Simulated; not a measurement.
The system is EuS.

```xyz
2
Lattice="0.0000 2.9785 2.9785 2.9785 0.0000 2.9785 2.9785 2.9785 0.0000" Properties=species:S:1:pos:R:3 pbc="T T T"
Eu    0.0000    0.0000    0.0000
S     2.9785    2.9785    2.9785
```

- Program: an electronic-structure code
- Task: relaxation of cell and atoms
- Functional: SVWN5
- Potentials or basis: built-in PAW
- Cutoff: 420 eV (not typed: the program's choice for these potentials)
- k mesh: 8 × 8 × 8
- Occupations: fermi-dirac, width 0.05 eV
- Spin: collinear spin, ferromagnetic start
- Starting moments: [7.0, 0.0] μB

At the start: volume 26.42 Å³/atom.

Problem. Where does the relaxation end?

Solution. It ends after 5 steps and the volume is 22.59 Å³/atom (-14.5 %); space group Fm-3m (No. 225, to 0.05 Å); moment 6.87 μB per cell.

Step by step:
| step | energy change (eV) | largest force (eV/Å) | volume (Å³) |
| --- | --- | --- | --- |
| 1 | 0.0000 | 0.0000 | 52.85 |
| 2 | -0.2093 | 0.0000 | 45.49 |
| 3 | -0.2099 | 0.0000 | 45.07 |
| 4 | -0.2099 | 0.0000 | 45.18 |
| 5 | -0.2072 | 0.0000 | 45.18 |

Final structure:
```
CELL_PARAMETERS angstrom
0.00000 2.82684 2.82684
2.82684 0.00000 2.82684
2.82684 2.82684 0.00000
ATOMIC_POSITIONS crystal
Eu 0.00000 0.00000 0.00000
S 0.50000 0.50000 0.50000
```

Caveat: the plane-wave basis is chosen anew once the cell has moved, so the energies of steps on either side of that aren't comparable; the volume moved by -15 % from the deposited cell, more than functionals usually miss; a cell with one magnetic atom can't hold antiferromagnetic order, which such compounds often take; without U or exact exchange the f levels are misplaced, which can close gaps and shift moments and volumes; the PAW data sets come from PBE, with cores solved anew for the run's functional, which leaves a small shift of forces and pressure.

Cost: the SVWN5 cell relaxation behind this (2 atoms in its input) took 11 s of wall time on 2 threads of Arm Neoverse V1, with a peak memory of 0.35 GiB. The command was `dft run input.yaml --threads 2 --pin off --max-ram 5120MiB --backend cpu --events-out ev --progress --plain --runs-dir out`. The host was shared with other jobs. The program was a development build.
